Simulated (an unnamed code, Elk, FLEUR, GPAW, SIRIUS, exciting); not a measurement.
## In: programs and potentials compared

```
In
1.0
    -1.88253    1.88253    1.88253
     1.88253   -1.88253    1.88253
     1.88253    1.88253   -1.88253
In
1
Direct
  0.00000 0.00000 0.00000
```

This isn't the form of In at room conditions, which is tetragonal.

Alike in all runs: task equation of state; functional PBEsol; k mesh 10 × 10 × 10; occupations fermi-dirac, width 0.05 eV; no spin polarisation; no spin-orbit coupling.

```tsv
program and potentials	plane-wave cutoff (eV)	notes	equilibrium volume (Å³/atom)	bulk modulus (GPa)
exciting, all-electron LAPW+lo, shipped species files, valence relativity iora*	-	-	25.75	41.9
FLEUR, all-electron, FLAPW	-	-	25.78	41.7
unnamed code, all-electron LAPW, scalar-relativistic	-	-	25.78	41.7
GPAW, PAW data sets generated for this functional	600	-	25.60	42.5
Elk, all-electron APW+lo, large basis	-	-	25.77	41.3
SIRIUS, PseudoDojo 0.4.1 PBEsol standard (scalar relativistic)	960	-	25.80	41.9
```

The equilibrium volume spans 25.60 (GPAW, PAW data sets generated for this functional) to 25.80 Å³/atom (SIRIUS, PseudoDojo 0.4.1 PBEsol standard (scalar relativistic)), with all-electron results at 25.75 to 25.78. The bulk modulus spans 41.3 (Elk, all-electron APW+lo, large basis) to 42.5 GPa (GPAW, PAW data sets generated for this functional), with all-electron results at 41.3 to 41.9. For a metal such a mesh isn't converged, which the comparison doesn't need.

The functional is the same throughout but for its coding, so the spread measures potentials, basis and numerics; runs on potential files found faulty are left out.

Wall times, where recorded: PBEsol equation of state in the unnamed code, 25 s on one thread. The hosts were shared, so the times are rough. The unnamed code was a development build.
